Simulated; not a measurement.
**Settings compared: Li$_{3}$P**

Input:

```yaml
crystal:
  lattice:
    - [4.227508, 0.0, 0.0]
    - [-2.113754, 3.661134, 0.0]
    - [0.0, 0.0, 7.554648]
  atoms:
    - { symbol: Li, position: [0.0, 0.0, 0.25] }
    - { symbol: Li, position: [0.0, 0.0, 0.75] }
    - { symbol: Li, position: [0.3333, 0.6667, 0.5839] }
    - { symbol: Li, position: [0.6666, 0.3333, 0.0839] }
    - { symbol: Li, position: [0.3333, 0.6667, 0.9161] }
    - { symbol: Li, position: [0.6667, 0.3334, 0.4161] }
    - { symbol: P, position: [0.3333, 0.6667, 0.25] }
    - { symbol: P, position: [0.6666, 0.3333, 0.75] }
  symmetry: { tolerance: 0.0003 }
kpoints:
  mp_grid: { grid: [5, 5, 3], shift: [0, 0, 0] }
magnetization:
  spin_polarized: false
scf:
  occupations: { method: fermi_dirac }
hamiltonian:
  pseudopotentials: { kind: paw }
  xc: pbesol
basis:
  ecutwfc: 420
output:
  forces: true
  stress: true
  eigenvalues: true
  write_density: true
  write_potential: true
  elf: true
  volumetric_format: npy
```

Run with:

```bash
dft run input.yaml --threads 1 --pin off --max-ram 2560MiB --backend cpu --events-out ev --progress --plain --runs-dir out
```

Origin of the cell: a database entry, scaled a little.

The smearing width isn't typed, so it takes its default of 0.1 eV.

Output of this run (shortened):

```
Warning: the atoms were moved onto the symmetric positions of the space group found under crystal.symmetry.tolerance 3.0e-4 (fractional; no operation is sought that the atoms, as they stand i […]
Pseudopotentials: kind: paw
Pseudopotential: Li, paw, valence charge 3, recommended cutoff 420 eV (normal), Li.paw
Pseudopotential: P, paw, valence charge 5, recommended cutoff 420 eV (normal), P.paw
Functional definition: PBEsol
  exchange = pbesol_x
  correlation = pbesol_c
Crystal: 8 atoms, lattice volume = 116.927 Å³
Basis set: ecut = 420 eV, 2299 PW (Γ), exchange–correlation on 60×60×108 points (8 copies of the dense FFT grid, shifted against one another)
Bands: 22, of which v1, the nominal top of the filled ones, is band 14 counted from 1 (13 counted from 0)
Symmetry: 24 space group operations
Space group: P63/mmc (ITA 194), of the structure as read, at distance tolerance 1.5e-3 Å
k-points: 10 of 75
[… 4 lines left out …]
Initial density: superposition of atomic densities (neutral atoms: chi_scale 0, normalization atom), corrected by the library's trained network
Functional: x = pbesol(κ = 0.804, μ = 0.123457), c = pbesol(β = 0.046)
SCF iter   1: F=—  HF=-2703.722229 eV  Δρ=2.91e-3  dr2=1.58e-2  defer=2
SCF iter   2: F=—  HF=-2703.715047 eV  Δρ=1.26e-3  dr2=2.48e-3  defer=2
SCF iter   3: F=—  HF=-2703.714007 eV  Δρ=2.75e-4  dr2=1.05e-4  defer=2
SCF iter   4: F=—  HF=-2703.714008 eV  Δρ=5.37e-5  dr2=4.62e-6  defer=2
SCF iter   5: F=—  HF=-2703.713986 eV  Δρ=1.14e-5  dr2=1.97e-7  defer=2
SCF iter   6: F=-2703.713987 eV  HF=-2703.713987 eV  Δρ=1.65e-6  dr2=3.95e-9
SCF 1 converged in 6 iterations: F = -2703.713987 eV  dr2 = 3.95e-9
SCF converged after 6 iterations
Free energy (F): -2703.713987 eV
Harris-Foulkes:  -2703.713987 eV  (|F-HF|=1.73e-10)
Internal energy: -2703.712987 eV  (E = F + TS)
E sigma→0 (E₀):  -2703.713487 eV
Entropy (-TS):   -0.001000 eV (-0.125 meV/atom)
Fermi energy:    3.796602 eV
--- Per-component energies (eV) ---
  E_band       = -500.031042
  E_kinetic    = 273.636313
  E_local      = -839.862623  (includes V_loc(G=0)·N_el)
  E_nonlocal   = -130.451669
  E_hartree    = 244.291785
  E_xc         = -187.467804
  E_vxc        = -206.383766  (∫ρ·V_xc dr)
  E_paw        = -1226.018531  (= ΣΔE_a)
  E_vpaw       = -85.553762  (= ΣTr[D̂ρ^β])
  E_aug_tail   = 0.000032  (compensation charges beyond the density's cutoff)
  E_ewald      = -837.932683
  E_core_change = 0.092192  (= ΣΔE_core)
  E_smearing   = -0.001000  (= −TS)
  Σ components = -2703.713987   (vs F -2703.713987, Δ=0.00e0)
--- Forces (eV/Å), atoms counted from 1 ---
  atom   1  Li     0.000000    -0.000000     0.000000
  atom   2  Li     0.000000     0.000000     0.000000
  atom   3  Li    -0.000000    -0.000000     0.002222
  atom   4  Li    -0.000000     0.000000     0.002222
  atom   5  Li    -0.000000    -0.000000    -0.002222
  atom   6  Li    -0.000000     0.000000    -0.002222
  atom   7  P      0.000000    -0.000000     0.000000
  atom   8  P      0.000000     0.000000     0.000000
  max |Σ_I F_I| component: 7.52e-17 eV/Å
--- Stress (GPa, compression-positive) ---
       -0.772193       0.000000      -0.000000
        0.000000      -0.772193       0.000000
       -0.000000       0.000000      -0.713481
  P = ⅓ Tr σ = -0.7526 GPa (-7.526 kbar)
```

The same input was run again with these changes:

1. `scf.algorithm` default → direct_min
2. `hamiltonian.xc` pbesol → pbe; `basis.xc_grid` default → 4
3. `scf.n_extra_bands` default → 8; `basis.xc_grid` default → 3
4. `magnetization` { spin_polarized: false } → default; `crystal.atoms[0].spin` default → 2.0; `scf.max_iter` default → 60; typed moments: Li1 2

```csv
run,end,SCF iterations,P (GPa),max force component (eV/Å),moment (μB),ΔE(σ→0) (meV/atom)
base,converged,6,-0.75,0.002,–,0
1,converged,4,-0.75,0.002,–,0.00
2,converged,6,0.01,0.004,–,–
3,converged,6,-0.75,0.002,–,0.00
4,input refused,0,–,–,–,–
```

Energies are compared only where functional, datasets, charge and starting cell are the same.

The base run ran for 2.4 s on 1 thread of Intel(R) Xeon(R) Platinum 8488C (Sapphire Rapids) (shared host), peak memory 0.41 GiB, from the program's own first density.
